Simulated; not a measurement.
What does the program print for the nuclei with this input?

The cell is a computed structure from the Materials Project (it need not be an observed phase), atoms as given.

```yaml
crystal:
  lattice:
    - [0.0, 9.59421703, 7.48064519]
    - [4.62356133, 0.0, 7.48064519]
    - [4.62356133, 9.59421703, 0.0]
  atoms:
    - { symbol: Si, position: [0.86987884, 0.85827206, 0.48750052] }
    - { symbol: Si, position: [0.85827206, 0.86987884, 0.78434858] }
    - { symbol: Si, position: [0.51249948, 0.21565142, 0.13012116] }
    - { symbol: Si, position: [0.21565142, 0.51249948, 0.14172794] }
    - { symbol: Si, position: [0.01030939, 0.30915445, 0.35130448] }
    - { symbol: Si, position: [0.30915445, 0.01030939, 0.32923168] }
    - { symbol: Si, position: [0.64869552, 0.67076832, 0.98969061] }
    - { symbol: Si, position: [0.67076832, 0.64869552, 0.69084555] }
    - { symbol: Si, position: [0.41387207, 0.58636247, 0.75029774] }
    - { symbol: Si, position: [0.58636247, 0.41387207, 0.24946772] }
    - { symbol: Si, position: [0.24970226, 0.75053228, 0.58612793] }
    - { symbol: Si, position: [0.75053228, 0.24970226, 0.41363753] }
    - { symbol: O, position: [0.39625612, 0.39625612, 0.10374388] }
    - { symbol: O, position: [0.89625612, 0.89625612, 0.60374388] }
    - { symbol: O, position: [0.14046492, 0.38188068, 0.18547257] }
    - { symbol: O, position: [0.38188068, 0.14046492, 0.29218183] }
    - { symbol: O, position: [0.81452743, 0.70781817, 0.85953508] }
    - { symbol: O, position: [0.70781817, 0.81452743, 0.61811932] }
    - { symbol: O, position: [0.50418742, 0.6880661, 0.72733551] }
    - { symbol: O, position: [0.6880661, 0.50418742, 0.08041097] }
    - { symbol: O, position: [0.27266449, 0.91958903, 0.49581258] }
    - { symbol: O, position: [0.91958903, 0.27266449, 0.3119339] }
    - { symbol: O, position: [0.80944213, 0.03897892, 0.42088911] }
    - { symbol: O, position: [0.03897892, 0.80944213, 0.73068984] }
    - { symbol: O, position: [0.57911089, 0.26931016, 0.19055787] }
    - { symbol: O, position: [0.26931016, 0.57911089, 0.96102108] }
    - { symbol: O, position: [0.62461854, 0.62461854, 0.87538146] }
    - { symbol: O, position: [0.12461854, 0.12461854, 0.37538146] }
    - { symbol: O, position: [0.85350096, 0.45962412, 0.54037588] }
    - { symbol: O, position: [0.45962412, 0.85350096, 0.14649904] }
    - { symbol: O, position: [0.30635981, 0.70405391, 0.69364019] }
    - { symbol: O, position: [0.70405391, 0.30635981, 0.29594609] }
    - { symbol: O, position: [0.0599589, 0.68777027, 0.31222973] }
    - { symbol: O, position: [0.68777027, 0.0599589, 0.9400411] }
    - { symbol: O, position: [0.57305324, 0.37977258, 0.62022742] }
    - { symbol: O, position: [0.37977258, 0.57305324, 0.42694676] }
kpoints:
  mp_grid: { grid: [3, 3, 3] }
scf:
  occupations: { method: fermi_dirac, width: 0.02 }
hamiltonian:
  xc: pbe
  pseudopotentials: { kind: paw }
output:
  forces: true
  stress: true
  populations: true
  efg: { quadrupole_moments_barn: { O: -0.02558 }, contact_densities: true }
  write_density: true
  write_potential: true
  elf: true
  volumetric_format: npy
```

```sh
dft run input.yaml --threads 1 --pin off --max-ram 2560MiB --backend cpu --events-out ev --progress --plain --runs-dir out
```

Of the output, the block on the nuclei alone is shown; the set-up, the SCF iterations, energies, forces and stress are cut. One atom of each set with nearly equal values is shown.

```
--- PAW observables at the nuclei: V_zz in 10²¹ V/m², potentials from the cell's mean, atoms counted from 1 ---
  atom   1  Si V_zz =    +0.762199   η = 0.6660   by run symmetry: allowed
            electrostatic potential = -1351.400166 V   contact ρ = 12800.917533 e/Å³
  atom   5  Si V_zz =    +0.996472   η = 0.7615   by run symmetry: allowed
            electrostatic potential = -1351.648552 V   contact ρ = 12801.222077 e/Å³
  atom   9  Si V_zz =    +0.892841   η = 0.6392   by run symmetry: allowed
            electrostatic potential = -1351.442128 V   contact ρ = 12800.933401 e/Å³
  atom  13  O  V_zz =    +9.467297   η = 0.1337   by run symmetry: allowed   C_q = -5.8557 MHz
            electrostatic potential = -615.846167 V   contact ρ = 2153.516900 e/Å³
  atom  15  O  V_zz =    +9.128694   η = 0.1698   by run symmetry: allowed   C_q = -5.6463 MHz
            electrostatic potential = -615.832804 V   contact ρ = 2153.689560 e/Å³
  atom  19  O  V_zz =    +9.152257   η = 0.2039   by run symmetry: allowed   C_q = -5.6609 MHz
            electrostatic potential = -615.839456 V   contact ρ = 2153.625828 e/Å³
  atom  23  O  V_zz =    +9.814374   η = 0.1048   by run symmetry: allowed   C_q = -6.0704 MHz
            electrostatic potential = -615.825546 V   contact ρ = 2153.072902 e/Å³
  atom  27  O  V_zz =    +9.006733   η = 0.2468   by run symmetry: allowed   C_q = -5.5709 MHz
            electrostatic potential = -615.932443 V   contact ρ = 2153.643521 e/Å³
  atom  29  O  V_zz =    +9.208844   η = 0.0550   by run symmetry: allowed   C_q = -5.6959 MHz
            electrostatic potential = -615.972502 V   contact ρ = 2153.193179 e/Å³
  atom  31  O  V_zz =    +9.924047   η = 0.0575   by run symmetry: allowed   C_q = -6.1382 MHz
            electrostatic potential = -615.813095 V   contact ρ = 2152.872438 e/Å³
  atom  33  O  V_zz =   +10.274283   η = 0.0262   by run symmetry: allowed   C_q = -6.3549 MHz
            electrostatic potential = -615.737491 V   contact ρ = 2152.837953 e/Å³
  atom  35  O  V_zz =    +9.465381   η = 0.1623   by run symmetry: allowed   C_q = -5.8545 MHz
            electrostatic potential = -615.794897 V   contact ρ = 2153.540972 e/Å³
```

The run took 94 s of wall time (88 s of CPU time) and 1.3 GiB at its peak, on 1 thread of Intel Xeon Platinum 8488C (Sapphire Rapids) (x86_64; 48 cores open to the job, memory cap 2.5 GiB, no GPU), a shared host with a load of 0.4 a core.

The largest force is 0.4 eV/Å, so the atoms aren't at the calculated equilibrium and relaxing them would move these values.
